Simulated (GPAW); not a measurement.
Crystal: TaSeS.

```xyz
3
Lattice="3.4333 0.0000 0.0000 -1.7167 2.9733 0.0000 0.0000 0.0000 6.3999" Properties=species:S:1:pos:R:3 pbc="T T T"
Ta    0.0000    0.0000    0.0678
Se    1.7167    0.9911    4.7610
S     0.0000    1.9822    1.5712
```

The cell comes from a database or a generator and needn't be the stable form of this composition.

Base run:

```yaml
Program: GPAW 26.7.0
Functional: PBEsol
Potentials_or_basis: PAW data sets generated in the run's folder for this functional
Cutoff: 600 eV
Basis: pw
k_mesh: 9 × 9 × 4
Occupations: fermi-dirac, width 0.05 eV
Spin: no spin polarisation
```

Its results: pressure -4.2 GPa; largest force 0.400 eV/Å.

Q: The run is repeated on the same cell with these changes: hubbard terms from none to Ta d U = 3 eV. What comes out?

A: Pressure -1.9 GPa; largest force 0.262 eV/Å.

Caveats: this functional lacks dispersion, which binds the layers, so the pressure and a relaxed spacing across them are unreliable; U without spin polarisation on a metal has little footing (some runs).

Wall times with 3 atoms in the input: PBEsol band structure, 1.7 min; PBEsol+U band structure, 1.8 min. They ran on one thread of Arm Neoverse V1. This isn't a like-for-like benchmark. The hosts were shared with other jobs, which can slow a run.
